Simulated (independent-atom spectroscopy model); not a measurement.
# As₂PbO₆: microprobe k-ratios

Material: As₂PbO₆, density 6.574 g/cm³ (from a DFT-relaxed cell). Simulated microprobe data: single-scattering Monte Carlo (8000 tracks, Dirac elastic cross sections, Joy-Luo stopping), k-ratios against notional pure-element standards, absorption on the way out, no fluorescence or Coster-Kronig feeding. H to Be give no line. Absorption of lines under 1 keV comes from tables that are poor there, so their k-ratios are uncertain by tens of per cent; lines near an edge of the matrix are ill-defined too.

Beam 15 keV at normal incidence, take-off angle 52.5°.

```
 line  mass share (%)  k-ratio  k / mass fraction  escaping fraction  mean depth (nm)
As Lα            33.1    0.259               0.78               0.62              280
Pb Mα            45.7    0.362               0.79               0.79              260
 O Kα            21.2    0.103               0.49               0.27              300
```

Run: 0.64 s of CPU time on 1 thread of Intel(R) Xeon(R) Processor @ 2.60GHz (shared host), peak memory 0.87 GiB. The time includes the standards where they had not yet been cached.
